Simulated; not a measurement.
# PtSeS (P3m1): reference runs

Aim: a first look at PtSeS with PBE, on the cell as given and on a disturbed one.

All numbers are computed with an electronic-structure code; they aren't measurements. Logs are shortened: lines on timing, memory, paths and dates and some standing lists are left out, and cuts for length are marked.

**1. The structure**

It takes space group P3m1 (No. 156, trigonal). Conventional cell: a = 3.682 Å, b = 3.682 Å, c = 5.426 Å, α = 90.00°, β = 90.00°, γ = 120.00°. Pt (site symmetry 3m) is surrounded by 3 S at 2.44 Å and 3 Se at 2.51 Å. Around Se (site symmetry 3m) lie 3 Pt at 2.51 Å. S (site symmetry 3m) has 3 Pt at 2.44 Å as nearest neighbours.

The cell comes from a database or a generator and needn't be the stable form of this composition.

**2. Single point, PBE**

The input, input.yaml:

```yaml
crystal:
  lattice:
    - [3.6824833998, 0.0, 0.0]
    - [-1.8412416999, 3.1891241733, 0.0]
    - [0.0, 0.0, 5.42638]
  atoms:
    - { symbol: Pt, position: [0.3333333333, 0.6666666667, 0.008069] }
    - { symbol: Se, position: [0.0, 0.0, 0.76167] }
    - { symbol: S, position: [0.6666666667, 0.3333333333, 0.230261] }
hamiltonian:
  xc: pbe
  pseudopotentials: { kind: paw }
kpoints:
  mp_grid: { grid: [8, 8, 5] }
scf:
  occupations: { method: fermi_dirac, width: 0.05 }
output:
  forces: true
  stress: true
  eigenvalues: true
```

Potentials or basis: built-in PAW.

Started as:

```bash
> dft run input.yaml --threads 2 --pin off --max-ram 5120MiB --backend cpu --events-out ev --progress --plain --runs-dir out
```

Output:

```text
Warning: RAYON_NUM_THREADS=2 ignored (pool sized by the plan → 2); use --threads N
Engine: dft, aarch64-unknown-linux-gnu
Pseudopotentials: kind: paw
Pseudopotential: Pt, paw, valence charge 18, recommended cutoff 420 eV (normal), Pt.paw
Pseudopotential: Se, paw, valence charge 16, recommended cutoff 420 eV (normal), Se.paw
Pseudopotential: S, paw, valence charge 6, recommended cutoff 420 eV (normal), S.paw
Functional definition: PBE
  parameter kappa = 0.804
  parameter beta = 0.06672455060314922
  exchange = pbe_x(kappa = kappa, mu = beta*pi^2/3)
  correlation = pbe_c(beta = beta)
Crystal: 3 atoms, lattice volume = 63.727 Å³
Basis set: ecut = 420 eV, 1243 PW (Γ), exchange–correlation on 50×50×80 points (8 copies of the dense FFT grid, shifted against one another)
Bands: 24, of which v1, the nominal top of the filled ones, is band 20 counted from 1 (19 counted from 0)
Symmetry: 6 space group operations
Space group: P3m1 (ITA 156), of the structure as read, at distance tolerance 4.0e-5 Å
k-points: 40 of 320 (time reversal used)
Non-local potential: Pt, projectors of the file, l = 0: 3, l = 1: 2, l = 2: 2, l = 3: 1
Non-local potential: Se, projectors of the file, l = 0: 2, l = 1: 2, l = 2: 3, l = 3: 1
Non-local potential: S, projectors of the file, l = 0: 2, l = 1: 2, l = 2: 2
PAW form: soft (Blöchl's): semilocal exchange-correlation on the pseudo side does not see the compensation charge
PAW one-centre angular grid: Pt, 590 points (default); XC on 64 Gauss nodes
PAW one-centre angular grid: Se, 590 points (default); XC on 64 Gauss nodes
PAW one-centre angular grid: S, 110 points (default); XC on 64 Gauss nodes
Initial density: superposition of atomic densities (neutral atoms: chi_scale 0, normalization atom), corrected by the library's trained network
Initial wavefunctions: pseudopotential atomic-orbital guess
Functional: x = pbe(κ = 0.804, μ = 0.2195149727645171), c = pbe(β = 0.06672455060314922)
SCF iter   1: F=—  HF=-18895.251271 eV  |F-HF|=—  |Δ(HF+E_count)|=         —  Δρ=2.95e-3  dr2=7.54e-3  ethr=1.77e-3  ⟨swp⟩=5.4  Hψ=4142  notcnv=0
preconditioner: auto → Resta (q_TF=auto, 2.525 Å⁻¹)  ε∞=6.7  [insulator: Δε(μ)=0.569 eV  Ē_g=9.119 eV  σ=0.050 eV  W_gap=0.99  n_scr=22 (ndim 8)  ℏωp=21.8 eV  f_vac=0.058  D(μ)=0.01/eV (n_scr^D=0)  ε∞_Penn≈6.7]
SCF iter   2: F=—  HF=-18895.251242 eV  |F-HF|=—  |Δ(HF+E_count)|=   2.91e-5  Δρ=1.37e-3  dr2=1.45e-3  ethr=1.88e-5  ⟨swp⟩=2.0  Hψ=1497  notcnv=0
SCF iter   3: F=—  HF=-18895.251330 eV  |F-HF|=—  |Δ(HF+E_count)|=   8.87e-5  Δρ=6.31e-4  dr2=2.98e-4  ethr=3.62e-6  ⟨swp⟩=2.2  Hψ=1227  notcnv=0
SCF iter   4: F=—  HF=-18895.251357 eV  |F-HF|=—  |Δ(HF+E_count)|=   2.65e-5  Δρ=1.71e-4  dr2=3.30e-5  ethr=7.44e-7  ⟨swp⟩=2.0  Hψ=1388  notcnv=0
SCF iter   5: F=—  HF=-18895.251384 eV  |F-HF|=—  |Δ(HF+E_count)|=   2.73e-5  Δρ=8.84e-5  dr2=5.62e-6  ethr=8.24e-8  ⟨swp⟩=2.1  Hψ=1218  notcnv=0
SCF iter   6: F=—  HF=-18895.251389 eV  |F-HF|=—  |Δ(HF+E_count)|=   4.75e-6  Δρ=2.71e-5  dr2=8.89e-7  ethr=1.41e-8  ⟨swp⟩=2.0  Hψ=1600  notcnv=0
SCF iter   7: F=-18895.251389 eV  HF=-18895.251389 eV  |F-HF|=1.60e-7  |Δ(HF+E_count)|=   7.82e-8  Δρ=1.09e-5  dr2=6.72e-8  ethr=2.50e-10  ⟨swp⟩=3.0  Hψ=3807  notcnv=0
SCF 1 converged in 7 iterations: F = -18895.251389 eV  dr2 = 6.72e-8
SCF converged after 7 iterations
Free energy (F): -18895.251389 eV
Harris-Foulkes:  -18895.251389 eV  (|F-HF|=1.60e-7)
Internal energy: -18895.251248 eV  (E = F + TS)
E sigma→0 (E₀):  -18895.251318 eV
Entropy (-TS):   -0.000141 eV (-0.047 meV/atom)
Fermi energy:    10.583912 eV
--- Per-component energies (eV) ---
  E_band       = -704.803394
  E_kinetic    = 859.956440
  E_local      = -5603.839096  (includes V_loc(G=0)·N_el)
  E_nonlocal   = -367.667715
  E_hartree    = 2484.710010
  E_xc         = -462.249563
  E_vxc        = -487.341609  (∫ρ·V_xc dr)
  E_paw        = -11965.755831  (= ΣΔE_a)
  E_vpaw       = -75.324250  (= ΣTr[D̂ρ^β])
  E_aug_tail   = -0.000390  (compensation charges beyond the density's cutoff)
  E_ewald      = -3840.405104
  E_smearing   = -0.000141  (= −TS)
  E_closure    = 0.000000  (closes the sum)
  Σ components = -18895.251389   (vs F -18895.251389, Δ=0.00e0)
--- Forces (eV/Å), atoms counted from 1 ---
  atom   1  Pt    -0.00000000     0.00000000    -0.02910345
  atom   2  Se    -0.00000000     0.00000000     0.19003372
  atom   3  S     -0.00000000     0.00000000    -0.16091705
  max |Σ_I F_I| component: 1.32e-5 eV/Å
--- Stress (GPa, compression-positive) ---
       -0.668324       0.000000      -0.000000
        0.000000      -0.668324       0.000000
        0.000000       0.000000      -0.370998
  P = ⅓ Tr σ = -0.5692 GPa (-5.692 kbar)
--- Band table (eV; the first three rows and the last of 40) ---
  k-point 0: bands = ["-88.8154", "-43.0386", "-43.0386", "-42.9542", "-37.7880", "-37.7880", "-37.7577", "-37.7577", "-37.7462", "-4.4599", "-2.0995", "4.0264", "4.3918", "4.3918", "6.8367", "6.8367", "8.2868", "9.4905", "9.4905", "10.3464", "12.3577", "12.3577", "14.7533", "15.0860"]
  k-point 1: bands = ["-88.8154", "-43.0386", "-43.0386", "-42.9542", "-37.7880", "-37.7880", "-37.7577", "-37.7577", "-37.7462", "-4.3804", "-2.2787", "4.3576", "4.3986", "4.3986", "6.8322", "6.8322", "8.2440", "9.4234", "9.4234", "9.8053", "12.4911", "12.4911", "15.0655", "15.5678"]
  k-point 2: bands = ["-88.8154", "-43.0386", "-43.0386", "-42.9542", "-37.7880", "-37.7880", "-37.7577", "-37.7577", "-37.7462", "-4.2242", "-2.5832", "4.4096", "4.4096", "4.9914", "6.8251", "6.8251", "8.0447", "9.0809", "9.3218", "9.3218", "12.7096", "12.7096", "15.4913", "16.4658"]
  k-point 39: bands = ["-88.8152", "-43.0489", "-43.0456", "-42.9528", "-37.7880", "-37.7875", "-37.7580", "-37.7574", "-37.7458", "-2.7892", "-2.4555", "4.0930", "4.6486", "5.1166", "6.0447", "6.3224", "7.0649", "7.3812", "8.3915", "8.6750", "11.7471", "12.3199", "16.2000", "17.5430"]
```

Wall time 2.4 s (2 threads of Arm Neoverse V2, shared host); peak memory 0.39 GiB.

Results:

```
Free energy            : -18895.2514 eV
Pressure               : -0.6 GPa
Largest force          : 0.190 eV/Å
Band gap on the k mesh : 0.54 eV, indirect (least direct gap 0.84 eV)
```

Forces on the atoms (eV/Å):
```
Pt   0.000  0.000 -0.029
Se   0.000  0.000  0.190
S    0.000  0.000 -0.161
```

Stress tensor (GPa, compression positive):
```
-0.67  0.00  0.00
 0.00 -0.67  0.00
 0.00  0.00 -0.37
```

Levels at points of the mesh, in eV from the valence-band top:
```
            k point  band 17  band 18  band 19  band 20  band 21  band 22  band 23  band 24
 (0.00, 0.00, 0.00)    -2.06    -0.86    -0.86     0.00     2.01     2.01     4.41     4.74
(0.00, -0.50, 0.00)    -3.00    -2.78    -2.78    -2.43     1.31     2.30     4.89     6.12
```

Caveat: odd divisions of the mesh miss points on the zone boundary, where band edges often lie, so the gap on the mesh can be too wide; spin-orbit coupling is left out, which moves the levels of the heavy elements; this functional lacks dispersion, which binds the layers, so the pressure and a relaxed spacing across them are unreliable. A k mesh can miss the band edges.

**3. Single point, PBE (atoms moved at random, drawn with an rms of 0.05 Å)**

The input, input.yaml:

```yaml
crystal:
  lattice:
    - [3.6824833998, 0.0, 0.0]
    - [-1.8412416999, 3.1891241733, 0.0]
    - [0.0, 0.0, 5.42638]
  atoms:
    - { symbol: Pt, position: [0.332068, 0.657481, 0.004761] }
    - { symbol: Se, position: [0.00052, -0.000961, 0.761085] }
    - { symbol: S, position: [0.662184, 0.327066, 0.223631] }
hamiltonian:
  xc: pbe
  pseudopotentials: { kind: paw }
kpoints:
  mp_grid: { grid: [8, 8, 5] }
scf:
  occupations: { method: fermi_dirac, width: 0.05 }
output:
  forces: true
  stress: true
  eigenvalues: true
  write_density: true
  write_potential: true
  elf: true
  volumetric_format: npy
```

Potentials or basis: built-in PAW.

Started as:

```bash
> dft run input.yaml --threads 2 --pin off --max-ram 5120MiB --backend cpu --events-out ev --progress --plain --runs-dir out
```

Output:

```text
Warning: RAYON_NUM_THREADS=2 ignored (pool sized by the plan → 2); use --threads N
[... 10 set-up lines as earlier in the session ...]
Crystal: 3 atoms, lattice volume = 63.727 Å³
Basis set: ecut = 420 eV, 1243 PW (Γ), exchange–correlation on 50×50×80 points (8 copies of the dense FFT grid, shifted against one another)
Bands: 24, of which v1, the nominal top of the filled ones, is band 20 counted from 1 (19 counted from 0)
Symmetry: 1 space group operations
Space group: P1 (ITA 1), of the structure as read, at distance tolerance 4.0e-5 Å
k-points: 162 of 320 (time reversal used)
[... 10 set-up lines as earlier in the session ...]
SCF iter   1: F=—  HF=-18895.249699 eV  |F-HF|=—  |Δ(HF+E_count)|=         —  Δρ=2.97e-3  dr2=8.14e-3  ethr=1.77e-3  ⟨swp⟩=5.3  Hψ=16741  notcnv=0
preconditioner: auto → Resta (q_TF=auto, 2.525 Å⁻¹)  ε∞=6.7  [insulator: Δε(μ)=0.616 eV  Ē_g=9.177 eV  σ=0.050 eV  W_gap=1.00  n_scr=22 (ndim 8)  ℏωp=21.8 eV  f_vac=0.064  D(μ)=0.00/eV (n_scr^D=0)  ε∞_Penn≈6.7]
SCF iter   2: F=—  HF=-18895.249527 eV  |F-HF|=—  |Δ(HF+E_count)|=   1.72e-4  Δρ=1.41e-3  dr2=1.64e-3  ethr=2.04e-5  ⟨swp⟩=2.0  Hψ=6234  notcnv=0
SCF iter   3: F=—  HF=-18895.249576 eV  |F-HF|=—  |Δ(HF+E_count)|=   4.86e-5  Δρ=6.15e-4  dr2=3.04e-4  ethr=4.11e-6  ⟨swp⟩=2.2  Hψ=5051  notcnv=0
SCF iter   4: F=—  HF=-18895.249591 eV  |F-HF|=—  |Δ(HF+E_count)|=   1.56e-5  Δρ=1.76e-4  dr2=3.38e-5  ethr=7.60e-7  ⟨swp⟩=2.0  Hψ=5542  notcnv=0
SCF iter   5: F=—  HF=-18895.249630 eV  |F-HF|=—  |Δ(HF+E_count)|=   3.90e-5  Δρ=9.02e-5  dr2=6.16e-6  ethr=8.44e-8  ⟨swp⟩=2.0  Hψ=4925  notcnv=0
SCF iter   6: F=—  HF=-18895.249635 eV  |F-HF|=—  |Δ(HF+E_count)|=   4.67e-6  Δρ=2.91e-5  dr2=9.85e-7  ethr=1.54e-8  ⟨swp⟩=2.0  Hψ=6481  notcnv=0
SCF iter   7: F=-18895.249635 eV  HF=-18895.249635 eV  |F-HF|=1.83e-7  |Δ(HF+E_count)|=   1.19e-7  Δρ=1.17e-5  dr2=7.62e-8  ethr=2.50e-10  ⟨swp⟩=6.4  Hψ=25843  notcnv=0
SCF 1 converged in 7 iterations: F = -18895.249635 eV  dr2 = 7.62e-8
SCF converged after 7 iterations
Free energy (F): -18895.249635 eV
Harris-Foulkes:  -18895.249635 eV  (|F-HF|=1.83e-7)
Internal energy: -18895.249520 eV  (E = F + TS)
E sigma→0 (E₀):  -18895.249578 eV
Entropy (-TS):   -0.000115 eV (-0.038 meV/atom)
Fermi energy:    10.600409 eV
--- Per-component energies (eV) ---
  E_band       = -705.524440
  E_kinetic    = 860.601005
  E_local      = -5639.097938  (includes V_loc(G=0)·N_el)
  E_nonlocal   = -367.731568
  E_hartree    = 2501.855830
  E_xc         = -462.508418
  E_vxc        = -487.687252  (∫ρ·V_xc dr)
  E_paw        = -11965.756260  (= ΣΔE_a)
  E_vpaw       = -75.312811  (= ΣTr[D̂ρ^β])
  E_aug_tail   = -0.000390  (compensation charges beyond the density's cutoff)
  E_ewald      = -3822.611781
  E_smearing   = -0.000115  (= −TS)
  E_closure    = 0.000000  (closes the sum)
  Σ components = -18895.249635   (vs F -18895.249635, Δ=0.00e0)
--- Forces (eV/Å), atoms counted from 1 ---
  atom   1  Pt    -0.18251321     0.27265175    -0.04020935
  atom   2  Se     0.05689065    -0.22136993     0.00667183
  atom   3  S      0.12561905    -0.05127796     0.03355054
  max |Σ_I F_I| component: 1.30e-5 eV/Å
--- Stress (GPa, compression-positive) ---
       -0.068874      -0.066346       0.181885
       -0.066346       0.545272       0.556423
        0.181886       0.556424       0.801178
  P = ⅓ Tr σ = 0.4259 GPa (4.259 kbar)
--- Band table (eV; the first three rows and the last of 162) ---
  k-point 0: bands = ["-88.8376", "-43.0731", "-43.0643", "-42.9679", "-37.7836", "-37.7833", "-37.7531", "-37.7489", "-37.7385", "-4.5134", "-2.1011", "4.0278", "4.2927", "4.3128", "6.7910", "6.8026", "8.3209", "9.4588", "9.4996", "10.3237", "12.3960", "12.4470", "14.7852", "15.1167"]
  k-point 1: bands = ["-88.8376", "-43.0731", "-43.0643", "-42.9680", "-37.7836", "-37.7833", "-37.7531", "-37.7489", "-37.7385", "-4.4386", "-2.2728", "4.2935", "4.3178", "4.3570", "6.7865", "6.7983", "8.2778", "9.3995", "9.4342", "9.8046", "12.5247", "12.5699", "15.0645", "15.6112"]
  k-point 2: bands = ["-88.8376", "-43.0731", "-43.0643", "-42.9680", "-37.7836", "-37.7833", "-37.7531", "-37.7489", "-37.7385", "-4.2943", "-2.5618", "4.3073", "4.3298", "4.9651", "6.7793", "6.7915", "8.0822", "9.1033", "9.3129", "9.3356", "12.7357", "12.7741", "15.4798", "16.4947"]
  k-point 161: bands = ["-88.8374", "-43.0831", "-43.0701", "-42.9667", "-37.7834", "-37.7830", "-37.7528", "-37.7492", "-37.7382", "-2.9664", "-2.5028", "3.3735", "4.8344", "5.4238", "5.8649", "7.3216", "7.3363", "7.6652", "7.7492", "8.8390", "12.1107", "12.2285", "14.7681", "15.8830"]
```

rho_z.tsv:

```text
# z_ang	rho[e/angstrom^3]
# format = dft-planar-average/11
# lattice	3.682483400	0.000000000	0.000000000
# lattice	-1.841241700	3.189124173	0.000000000
# lattice	0.000000000	0.000000000	5.426380000
# sites	3
# site	78	0.012253464	2.096788551	0.025834995
# site	34	0.003684325	-0.003064748	4.129936422
# site	16	1.836274030	1.043054087	1.213506786
0.000000	1.429180e0
0.135660	1.395763e0
0.271319	1.259247e0
0.406978	1.067373e0
0.542638	8.663528e-1
0.678297	6.905139e-1
[... 32 lines left out ...]
5.155061	1.171809e0
5.290720	1.343484e0
```

v_z.tsv:

```text
# z_ang	v_es[eV]	v_tot[eV]
# format = dft-planar-average/11
# xc	pbe
# density_cutoff_ev	1680
# datasets	Pt=:simpson_from_first_knot:soft	Se=:simpson_from_first_knot:soft	S=:simpson_from_first_knot:soft
# lattice	3.682483400	0.000000000	0.000000000
# lattice	-1.841241700	3.189124173	0.000000000
# lattice	0.000000000	0.000000000	5.426380000
# sites	3
# site	78	0.012253464	2.096788551	0.025834995
# site	34	0.003684325	-0.003064748	4.129936422
# site	16	1.836274030	1.043054087	1.213506786
0.000000	-3.042684e0	-1.682074e1
0.135660	-2.877344e0	-1.665404e1
0.271319	-2.162633e0	-1.580725e1
0.406978	-1.132871e0	-1.452517e1
0.542638	-6.243827e-2	-1.310093e1
0.678297	1.024264e0	-1.160733e1
[... 32 lines left out ...]
5.155061	-1.674789e0	-1.508380e1
5.290720	-2.612424e0	-1.626424e1
```

Wall time 12 s (2 threads of Arm Neoverse V2, shared host); peak memory 0.53 GiB.

Results:

```
Free energy            : -18895.2496 eV
Pressure               : 0.4 GPa
Largest force          : 0.331 eV/Å
Band gap on the k mesh : 0.59 eV, indirect (least direct gap 0.81 eV)
```

Forces on the atoms (eV/Å):
```
Pt  -0.183  0.273 -0.040
Se   0.057 -0.221  0.007
S    0.126 -0.051  0.034
```

Caveat: odd divisions of the mesh miss points on the zone boundary, where band edges often lie, so the gap on the mesh can be too wide; spin-orbit coupling is left out, which moves the levels of the heavy elements.
